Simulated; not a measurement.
**Varying the input for Hf$_{3}$Te$_{2}$**

The reference input for the program (plane-wave DFT with PAW):

```yaml
crystal:
  lattice:
    - [-1.8418260314, 1.8418260314, 9.3584356443]
    - [1.8418260314, -1.8418260314, 9.3584356443]
    - [1.8418260314, 1.8418260314, -9.3584356443]
  atoms:
    - { symbol: Hf, position: [0.9075946, 0.9075946, 0.0] }
    - { symbol: Hf, position: [0.09240541, 0.09240541, 0.0] }
    - { symbol: Hf, position: [0.5, 0.5, 0.0] }
    - { symbol: Te, position: [0.33751677, 0.33751677, 0.0] }
    - { symbol: Te, position: [0.66248323, 0.66248323, 0.0] }
basis:
  ecutwfc: 420
kpoints:
  mp_grid: { grid: [6, 6, 6] }
hamiltonian:
  xc: pbe
scf:
  occupations: { method: gaussian, width: 0.1 }
output:
  forces: true
  stress: true
  eigenvalues: true
```

Command:

```bash
dft run input.yaml --threads 1 --pin off --max-ram 1331MiB --backend cpu --events-out ev --progress --plain --runs-dir out
```

The run converges in 8 SCF iterations on 30 irreducible k-points: pressure 1.45 GPa, largest force 0.299 eV/Å, no gap.

These settings were drawn at random to show what each does; none of the numbers is a converged property of the crystal. Each trial's input is given as a difference from the reference's; energies are extrapolated to zero smearing where there is one, and pressure is positive in compression.

Trial 1:

```diff
 basis:
-  ecutwfc: 420
+  ecutwfc: "8 Ha"
 scf:
+  convergence: { dr2_threshold: "1e-8 eV" }
```

The run converges in 9 SCF iterations on 30 irreducible k-points: energy 3.29 eV per atom above the reference, pressure -0.41 GPa (unreliable at so low a cutoff), largest force 0.410 eV/Å (unreliable too), no gap. It warns that the cutoff lies under the recommended one, 420 eV for these potentials; that the SCF threshold is loose for the stress.

Trial 2 (atoms moved):

```diff
 crystal:
   atoms:
-    - { symbol: Hf, position: [0.9075946, 0.9075946, 0.0] }
-    - { symbol: Hf, position: [0.09240541, 0.09240541, 0.0] }
-    - { symbol: Hf, position: [0.5, 0.5, 0.0] }
-    - { symbol: Te, position: [0.33751677, 0.33751677, 0.0] }
-    - { symbol: Te, position: [0.66248323, 0.66248323, 0.0] }
+    - { symbol: Hf, position: [0.9109634825, 0.8661063309, -0.0256145847] }
+    - { symbol: Hf, position: [0.139936248, 0.1217747969, 0.0795052794] }
+    - { symbol: Hf, position: [0.5696849661, 0.5475544785, 0.1260121414] }
+    - { symbol: Te, position: [0.3611781263, 0.3300630124, 0.0184790912] }
+    - { symbol: Te, position: [0.6949125946, 0.6672336383, 0.0481803528] }
 basis:
-  ecutwfc: 420
+  ecutwfc: 210
 kpoints:
-  mp_grid: { grid: [6, 6, 6] }
+  mp_grid: { grid: [4, 4, 4] }
 scf:
+  max_iter: 40
```

The run converges in 10 SCF iterations on 36 irreducible k-points: energy 4.52 eV per atom above the reference, pressure 2.78 GPa (unreliable at so low a cutoff), largest force 2.370 eV/Å (unreliable too), no gap. It warns that the cutoff lies under the recommended one, 420 eV for these potentials.

Trial 3:

```diff
 basis:
-  ecutwfc: 420
+  ecutwfc: "17 Ry"
 hamiltonian:
-  xc: pbe
+  xc: revpbe
 scf:
-  occupations: { method: gaussian, width: 0.1 }
+  occupations: { method: fermi_dirac, width: "300 K" }
```

The run converges in 8 SCF iterations on 30 irreducible k-points: pressure 2.84 GPa (unreliable at so low a cutoff), largest force 0.410 eV/Å (unreliable too), no gap. It warns that the cutoff lies under the recommended one, 420 eV for these potentials. Forces of revPBE on these PAW sets can be off by 10 %.

Trial 4:

```diff
 basis:
-  ecutwfc: 420
+  ecutwfc: "17 Ry"
 scf:
-  occupations: { method: gaussian, width: 0.1 }
+  occupations: { method: fermi_dirac, width: "100 K" }
```

The run converges in 10 SCF iterations on 30 irreducible k-points: energy 1.95 eV per atom above the reference, pressure 1.17 GPa (unreliable at so low a cutoff), largest force 0.433 eV/Å (unreliable too), no gap. It warns that the cutoff lies under the recommended one, 420 eV for these potentials.

Trial 5:

```diff
 hamiltonian:
+  dispersion: none
```

The run converges in 8 SCF iterations on 30 irreducible k-points: pressure 1.45 GPa, largest force 0.299 eV/Å, no gap.

Trial 6:

```diff
 crystal:
+  symmetry: { time_reversal: false }
 basis:
-  ecutwfc: 420
+  ecutwfc: 320
 kpoints:
-  mp_grid: { grid: [6, 6, 6] }
+  mp_grid: { grid: [1, 1, 4], shift: [0, 0, 0.5] }
 hamiltonian:
-  xc: pbe
+  xc: revpbe
 scf:
+  max_iter: 40
```

The program refuses the input:

```text
Error: inconsistent input (crystal.symmetry.time_reversal, crystal.symmetry.detect): time_reversal: false is refused where crystal.symmetry.detect is not typed false — with detection left on, false cannot take time reversal from the run: detection, or the section that takes its place, decides whether it is kept …
```

Next try, with these keys changed back:

```diff
 crystal:
-  symmetry: { time_reversal: false }
```

The run converges in 9 SCF iterations on 2 irreducible k-points: pressure 3.14 GPa, largest force 1.035 eV/Å, no gap. It warns that the cutoff lies under the recommended one, 420 eV for these potentials; that the mesh lowers the symmetry.

Trial 7 (strained):

```diff
 crystal:
   lattice:
-    - [-1.8418260314, 1.8418260314, 9.3584356443]
-    - [1.8418260314, -1.8418260314, 9.3584356443]
-    - [1.8418260314, 1.8418260314, -9.3584356443]
+    - [-1.9393571509, 1.8034574335, 9.0640344887]
+    - [1.958197423, -2.1585796848, 9.1376337457]
+    - [1.7799748937, 1.9991974276, -9.1339258073]
 basis:
-  ecutwfc: 420
+  ecutwfc: "22 Ry"
 kpoints:
-  mp_grid: { grid: [6, 6, 6] }
+  mp_grid: { grid: [2, 2, 2] }
 hamiltonian:
-  xc: pbe
+  xc: lda
+  dispersion: d3bjatm
 scf:
+  convergence: { dr2_threshold: "1e-6 eV" }
```

The run converges in 8 SCF iterations on 8 irreducible k-points: pressure -7.58 GPa, largest force 0.606 eV/Å, no gap. It warns that the cutoff lies under the recommended one, 420 eV for these potentials; that the dispersion damping is borrowed from another functional; that the SCF threshold is loose for the forces; that the SCF threshold is loose for the stress.

Trial 8 (volume scaled):

```diff
 crystal:
   lattice:
-    - [-1.8418260314, 1.8418260314, 9.3584356443]
-    - [1.8418260314, -1.8418260314, 9.3584356443]
-    - [1.8418260314, 1.8418260314, -9.3584356443]
+    - [-1.924052378, 1.924052378, 9.7762329604]
+    - [1.924052378, -1.924052378, 9.7762329604]
+    - [1.924052378, 1.924052378, -9.7762329604]
 basis:
-  ecutwfc: 420
+  ecutwfc: "17 Ry"
 hamiltonian:
-  xc: pbe
+  xc: lda
 output:
+  dos: { method: smearing }
```

The run converges in 8 SCF iterations on 30 irreducible k-points: pressure -13.18 GPa (unreliable at so low a cutoff), largest force 1.102 eV/Å (unreliable too), no gap. It warns that the cutoff lies under the recommended one, 420 eV for these potentials.

Wall time of the runs with 5 atoms in the input, where recorded: LDA+D3(BJ)+ATM single point, 3.5 s; revPBE single point (2 runs), 1.5 to 7.9 s each; LDA single point, 10 s; PBE single point (5 runs), 8.1 to 18 s each. They ran on one thread (processor not recorded). This isn't a like-for-like benchmark. The program was a development build.
